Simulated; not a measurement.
LaMgGa: settings compared

The input file (plane waves):

```yaml
crystal:
  lattice:
    - [7.608394, 0.0, 0.0]
    - [-3.804197, 6.589068, 0.0]
    - [0.0, 0.0, 4.599866]
  atoms:
    - { symbol: Ga, position: [0.3333, 0.6667, 0.5] }
    - { symbol: Ga, position: [0.6667, 0.3333, 0.5] }
    - { symbol: Ga, position: [0.0, 0.0, 0.0] }
    - { symbol: Mg, position: [0.2415, 0.0, 0.5] }
    - { symbol: Mg, position: [0.7585, 0.7585, 0.5] }
    - { symbol: Mg, position: [0.0, 0.2415, 0.5] }
    - { symbol: La, position: [0.57829, 0.0, 0.0] }
    - { symbol: La, position: [0.42171, 0.42171, 0.0] }
    - { symbol: La, position: [0.0, 0.57829, 0.0] }
  symmetry: { tolerance: 0.0003 }
kpoints:
  mp_grid: { grid: [3, 3, 4], shift: [0, 0, 0] }
magnetization:
  spin_polarized: false
scf:
  occupations: { method: fermi_dirac, width: 0.0175 }
hamiltonian:
  pseudopotentials: { kind: paw }
  xc: pbe
basis:
  ecutwfc: 420
output:
  forces: true
  stress: true
  eigenvalues: true
```

Launch command:

```bash
dft run input.yaml --threads 1 --pin off --max-ram 2560MiB --backend cpu --events-out ev --progress --plain --runs-dir out
```

Origin of the cell: a database entry, scaled a little.

Output of this run (shortened):

```
Warning: the atoms were moved onto the symmetric positions of the space group found under crystal.symmetry.tolerance 3.0e-4 (fractional; no operation is sought that the atoms, as they stand i […]
Pseudopotentials: kind: paw
Pseudopotential: Ga, paw, valence charge 13, recommended cutoff 420 eV (normal), Ga.paw
Pseudopotential: Mg, paw, valence charge 10, recommended cutoff 420 eV (normal), Mg.paw
Pseudopotential: La, paw, valence charge 11, recommended cutoff 420 eV (normal), La.paw
Functional definition: PBE
  exchange = pbe_x(kappa = kappa, mu = beta*pi^2/3)
  correlation = pbe_c(beta = beta)
Crystal: 9 atoms, lattice volume = 230.602 Å³
Basis set: ecut = 420 eV, 4485 PW (Γ), exchange–correlation on 108×108×64 points (8 copies of the dense FFT grid, shifted against one another)
Bands: 62, of which v1, the nominal top of the filled ones, is band 51 counted from 1 (50 counted from 0)
Symmetry: 12 space group operations
[… 8 lines left out …]
Initial density: superposition of atomic densities (neutral atoms: chi_scale 0, normalization atom), corrected by the library's trained network
Functional: x = pbe(κ = 0.804, μ = 0.219515), c = pbe(β = 0.066725)
SCF iter   1: F=—  HF=-35875.052578 eV  Δρ=1.86e-3  dr2=2.51e-2
SCF iter   2: F=—  HF=-35875.060929 eV  Δρ=9.51e-4  dr2=3.84e-3  defer=37
SCF iter   3: F=—  HF=-35875.060897 eV  Δρ=4.40e-4  dr2=9.87e-4  defer=37
SCF iter   4: F=—  HF=-35875.060800 eV  Δρ=1.74e-4  dr2=1.14e-4  defer=37
SCF iter   5: F=—  HF=-35875.060758 eV  Δρ=8.75e-5  dr2=2.74e-5  defer=37
SCF iter   6: F=—  HF=-35875.060800 eV  Δρ=2.63e-5  dr2=2.59e-6  defer=37
SCF iter   7: F=—  HF=-35875.060800 eV  Δρ=1.25e-5  dr2=3.88e-7  defer=37
SCF iter   8: F=—  HF=-35875.060800 eV  Δρ=4.44e-6  dr2=1.02e-7
SCF iter   9: F=-35875.060800 eV  HF=-35875.060800 eV  Δρ=1.78e-6  dr2=2.02e-8
SCF 1 converged in 9 iterations: F = -35875.060800 eV  dr2 = 2.02e-8
SCF converged after 9 iterations
Free energy (F): -35875.060800 eV
Harris-Foulkes:  -35875.060800 eV  (|F-HF|=1.38e-8)
Internal energy: -35875.052968 eV  (E = F + TS)
E sigma→0 (E₀):  -35875.056884 eV
Entropy (-TS):   -0.007832 eV (-0.870 meV/atom)
Fermi energy:    9.282286 eV
--- Per-component energies (eV) ---
  E_band       = -1255.264486
  E_kinetic    = 1147.494499
  E_local      = -11899.674903  (includes V_loc(G=0)·N_el)
  E_nonlocal   = 1837.017233
  E_hartree    = 4939.705623
  E_xc         = -712.363709
  E_vxc        = -728.667107  (∫ρ·V_xc dr)
  E_paw        = -23082.415006  (= ΣΔE_a)
  E_vpaw       = -1490.845856  (= ΣTr[D̂ρ^β])
  E_aug_tail   = -0.000383  (compensation charges beyond the density's cutoff)
  E_ewald      = -8104.816323
  E_smearing   = -0.007832  (= −TS)
  Σ components = -35875.060800   (vs F -35875.060800, Δ=0.00e0)
--- Forces (eV/Å), atoms counted from 1 ---
  atom   1  Ga     0.000000    -0.000000     0.000000
  atom   2  Ga     0.000000     0.000000     0.000000
  atom   3  Ga    -0.000000     0.000000    -0.000000
  atom   4  Mg     0.005263     0.000000    -0.000000
  atom   5  Mg    -0.002632    -0.004558     0.000000
  atom   6  Mg    -0.002632     0.004558    -0.000000
  atom   7  La    -0.008160    -0.000000     0.000000
  atom   8  La     0.004080     0.007067    -0.000000
  atom   9  La     0.004080    -0.007067     0.000000
  max |Σ_I F_I| component: 3.30e-17 eV/Å
--- Stress (GPa, compression-positive) ---
        0.087586      -0.000000       0.000000
       -0.000000       0.087586       0.000000
        0.000000       0.000000       0.627744
  P = ⅓ Tr σ = 0.2676 GPa (2.676 kbar)
```

The same input was run again with these changes:

1. `basis.ecutwfc` 420 → "250 eV"; `kpoints.mp_grid.shift` [0, 0, 0] → [0.5, 0.5, 0.5]
2. `hamiltonian.hubbard` default → { sites: [{ species: La, l: f, u_eff: 8.0 }], double_counting: fll }; `scf.algorithm` default → direct_min
3. `scf.n_extra_bands` default → 16
4. `crystal.lattice` scaled; `scf.max_iter` default → 75

| run | end | SCF iterations | P (GPa) | max force component (eV/Å) | moment (μB) | ΔE(σ→0) (meV/atom) |
| --- | --- | --- | --- | --- | --- | --- |
| base | converged | 9 | 0.27 | 0.008 | – | 0 |
| 1 | converged | 9 | 0.35 | 0.037 | – | 549.72 |
| 2 | converged | 10 | 1.03 | 0.042 | – | – |
| 3 | converged | 8 | 0.27 | 0.008 | – | 0.00 |
| 4 | converged | 9 | 402.46 | 0.791 | – | – |

Energies are compared only where functional, datasets, charge and starting cell are the same.

Not properties of the system: run 1 (too coarse or loose: `basis.ecutwfc` = "250 eV"), run 4 (a lattice far too small).

Caveats of the base run: no spin-orbit coupling, though heavy elements are present; the k mesh is coarse if the cell is a metal.

Run 1: the cutoff lies below the datasets' advice; the k mesh keeps only part of the crystal's symmetry.

The base run took 17 s on 1 thread of Arm Neoverse V1, on a shared host, peak memory 0.47 GiB, from the program's own first density.
